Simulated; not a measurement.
The system is AgAu.

```xyz
2
Lattice="1.4576 0.8415 4.7306 -1.4576 0.8415 4.7306 0.0000 -1.6831 4.7306" Properties=species:S:1:pos:R:3 pbc="T T T"
Au    0.0000    0.0000    7.0960
Ag    0.0000    0.0000    0.0000
```

The cell comes from a database or a generator and needn't be the stable form of this composition.

Base run:

* Program: an electronic-structure code
* Functional: r2SCAN
* Potentials or basis: all-electron LAPW, scalar-relativistic
* Cutoff: 242 eV (chosen from the basis error)
* Basis error allowed: 0.001 eV/atom
* k mesh: 11 × 11 × 11
* Occupations: fermi-dirac, width 0.05 eV
* Spin: no spin polarisation

Its results: pressure -0.3 GPa.

The run is repeated on the same cell with these changes: functional from r2SCAN to PBEsol. What comes out?

Pressure -4.8 GPa.

Timing: of two timed runs behind this (inputs of 2 atoms), the shorter took 60 s of wall time and the longer 82 s, on one thread of Arm Neoverse V2. The hosts were shared with other jobs. The program was a development build.
